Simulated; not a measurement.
# ScF3 under changes of volume

One of the cells (16.150 Å³/atom); the others are scaled copies at fixed shape and fractional positions:

```
Sc F
1.0
     4.01245    0.00000    0.00000
     0.00000    4.01245    0.00000
     0.00000    0.00000    4.01245
Sc F
1 3
Cartesian
  0.0000 0.0000 0.0000
  0.0000 0.0000 2.0062
  0.0000 2.0062 0.0000
  2.0062 0.0000 0.0000
```

```yaml
Program: an electronic-structure code
Functional: PBE
Potentials_or_basis: built-in PAW
Cutoff: "420 eV (not typed: the program's choice for these potentials)"
k_mesh: 7 × 7 × 7
Occupations: fermi-dirac, width 0.05 eV
Spin: no spin polarisation
```

```tsv
volume (Å³/atom)	energy over the lowest point (meV/atom)	pressure (GPa)	gap on the mesh (eV)
15.181	50.41	11.1	6.70
15.504	?	?	?
15.827	16.50	5.9	6.48
16.150	6.89	3.7	6.37
16.473	1.54	1.7	6.27
16.796	0.00	-0.1	6.16
17.119	2.04	-1.8	6.06
```

**Question.** What does the run at 15.504 Å³/atom give?

**Answer.** Energy over the lowest point 30.77 meV/atom; pressure 8.3 GPa; gap on the mesh 6.59 eV.

Worked out: A Birch-Murnaghan fit of order 3 (a polynomial in V^(-2/3)) to the other rows has its minimum at 16.77 Å³/atom with B0 = V·E''(V) = 91 GPa and B' = 4.1. It gives 30.85 meV/atom at 15.504 Å³/atom, against the run's 30.77, and -dE/dV = 8.4 GPa, against 8.3. A straight line through the other rows of the gap, of slope -5.33 eV per unit of ln V, gives 6.59 eV, against the run's 6.59.

Energies are extrapolated to zero smearing.

Caveats: odd divisions of the mesh miss points on the zone boundary, where band edges often lie, so the gap on the mesh can be too wide.

A mesh can miss the band edges.

Time and hardware: 7 timed runs behind this (PBE single point; inputs of 4 atoms) needed 0.85 to 1.1 s of wall time each (median 0.92 s), on 2 threads of Arm Neoverse V1. Launch command: `dft run input.yaml --threads 2 --pin off --max-ram 5120MiB --backend cpu --events-out ev --progress --plain --runs-dir out`. The hosts were shared, so the times are rough. The program was a development build.
